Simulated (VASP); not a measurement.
Runs of VASP 6.6.1 on NiS. Symmetry: P6_3/mmc, No. 194, hexagonal system. Conventional cell: a = 3.425 Å, b = 3.425 Å, c = 5.340 Å, α = 90.00°, β = 90.00°, γ = 120.00°. Around Ni (site symmetry -3m) lie 6 S at 2.39 Å and 2 Ni at 2.67 Å. Around S (site symmetry -6m2) lie 6 Ni at 2.39 Å. 

| level | potentials or basis | spin | U | fixed moment (μB) | gap on the mesh (eV) | pressure (GPa) | moment (μB) |
| --- | --- | --- | --- | --- | --- | --- | --- |
| PBE+U | VASP PAW PBE potentials, release 64 (Ni, S) | collinear, ferromagnetic start | Ni d U = 8 eV | - | (b) | 14.6 | 4.00 |
| LDA+U | VASP PAW LDA potentials, release 64 (Ni, S) | collinear, ferromagnetic start | Ni d U = 4 eV | - | (a) | -12.2 | 1.93 |
| PBE+U | VASP PAW PBE potentials, release 64 (Ni, S) | collinear, antiferromagnetic start | Ni d U = 8 eV | - | 1.97 | 11.3 | 0.00 |
| PBE+U | VASP PAW PBE potentials, release 64 (Ni, S) | collinear, random start | Ni d U = 8 eV | - | 1.97 | 11.3 | 0.00 |
| PBE+U | VASP PAW PBE potentials, release 64 (Ni, S) | collinear, ferromagnetic start | Ni d U = 4 eV | 1 | - | -3.5 | 1.00 |

Alike in all rows: task single point; cell as given; k mesh 6 × 6 × 4; cutoff (eV) 520; smearing gaussian 0.05 eV.

Estimate the missing entries.

(a) none; (b) 0.93.

Caveats: the total moment is fixed, so each spin has its own Fermi level (some runs).

A k mesh can miss the band edges.

Wall-clock times with 4 atoms in the input: LDA+U single point, 1.8 min; PBE+U single point (4 runs), 89 s to 2.5 min each. They ran on one MPI rank of AMD EPYC 7R43 (Zen 3). Launch command: `mpirun -np 1 vasp_std > vasp.out`. Each time covers all that its run computed. The hosts were shared with other jobs, which can slow a run.
